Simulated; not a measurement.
## What strain does to CsH (Pm-3m)

CsH (Pm-3m) from a database structure, relaxed with r2SCAN. Space group Pm-3m (No. 221), cubic; a = 3.813 Å in the conventional setting, 27.72 Å³ an atom. Around Cs lie 8 H at 3.30 Å; around H lie 8 Cs at 3.30 Å.

The axes x, y and z are those of this cell:
```
Cs H
1.0
     3.81307    0.00000    0.00000
     0.00000    3.81307    0.00000
     0.00000    0.00000    3.81307
Cs H
1 1
Direct
  0.00000 0.00000 0.00000
  0.50000 0.50000 0.50000
```

Unstrained: With PBE the valence top lies at R and the conduction bottom at X, 2.682 eV higher; the smallest vertical gap, at R, is 2.756 eV. With r2SCAN the gap is 3.182 eV and direct, at R. HSE06 gives an indirect gap of 3.621 eV, from R to X; the least direct gap is 3.662 eV at R. Meshes: PBE 6×6×6, r2SCAN 6×6×6, HSE06 4×4×4. Strains are changes of length per length, and xy shears are angles. After each strain the atoms were relaxed again with r2SCAN in this cell and within any symmetry left, so distortions that break it or need a larger cell weren't tested; points keep the names that they have in the unstrained zone. No spin polarisation and no zero-point or thermal motion.

Changes of the least gap in eV (an overlap counts as a negative gap):
```
                                                       strain  volume change (%)  space group     PBE  r2SCAN   HSE06  G0W0@PBE (mesh)  energy rise, r2SCAN (meV/atom)
                            isotropic +4.37 % on every length              +13.7        Pm-3m  -0.264  -0.225  -0.307            -0.26                            17.6
epitaxial +4.46 % in the xy plane, free normal strain +0.40 %               +9.6       P4/mmm  -0.246  -0.197  -0.277            -0.24                            12.9
                 xy shear, engineering strain (angle) -3.88 %                0.0         Cmmm  -0.041  -0.122  -0.078            -0.06                             0.8
                           biaxial +5.05 % in x and y, z held              +10.4       P4/mmm  -0.274  -0.228  -0.308            -0.27                            16.4
```
Unstrained, G0W0@PBE with 231 empty bands, a screening cutoff of 150 eV and a 4×4×4 mesh gives 4.42 eV on its mesh; the band count follows the volume. G0W0 values are finite-basis, finite-mesh values.

Isotropic +4.37 % on every length. r2SCAN: the gap goes from 3.182 to 2.957 eV (-0.225 eV); it turns from direct (R) to indirect (R → X). HSE06: the gap goes from 3.621 to 3.315 eV (-0.307 eV). Stress change with r2SCAN, compression positive: xx -1.34, yy -1.34, zz -1.34 GPa. For HSE06, dE_g/d ln V = -2.4 eV over this step.

Epitaxial +4.46 % in the xy plane, free normal strain +0.40 %. r2SCAN: the gap goes from 3.182 to 2.985 eV (-0.197 eV); it turns from direct (R) to indirect (R → X [(0, 1/2, 0)]). HSE06: the gap goes from 3.621 to 3.344 eV (-0.277 eV). Stress change with r2SCAN, compression positive: xx -1.53, yy -1.53, zz -0.01 GPa.

Xy shear, engineering strain (angle) -3.88 %. HSE06: the gap goes from 3.621 to 3.544 eV (-0.078 eV); it turns from indirect (R → X) to direct (R). Stress change with r2SCAN, compression positive: xx +0.03, yy +0.03, zz +0.02, xy +0.23 GPa.

Biaxial +5.05 % in x and y, z held. r2SCAN: the gap goes from 3.182 to 2.954 eV (-0.228 eV); it turns from direct (R) to indirect (R → X [(0, 1/2, 0)]). HSE06: the gap goes from 3.621 to 3.313 eV (-0.308 eV). Stress change with r2SCAN, compression positive: xx -1.70, yy -1.70, zz +0.18 GPa.

The runs are scalar-relativistic, without spin-orbit coupling.

The meshes of the hybrids are coarse, so their gaps aren't converged to the digits shown.

Cost: 20 timed runs behind this (inputs of 2 atoms) took 0.55 to 33 s of wall time each (median 7.1 s), on 4 threads of Arm Neoverse V1. For example: PBE single point (5 runs), 0.55 to 1.1 s each; r2SCAN single point (5 runs), 1.2 to 2.4 s each; HSE06 single point (5 runs), 12 to 14 s each. Launch command: `dft run input.yaml --threads 4 --pin off --max-ram 4608MiB --backend cpu --events-out ev --progress --plain --runs-dir out`. Each time covers all that its run computed. The hosts were shared with other jobs. The program was a development build.
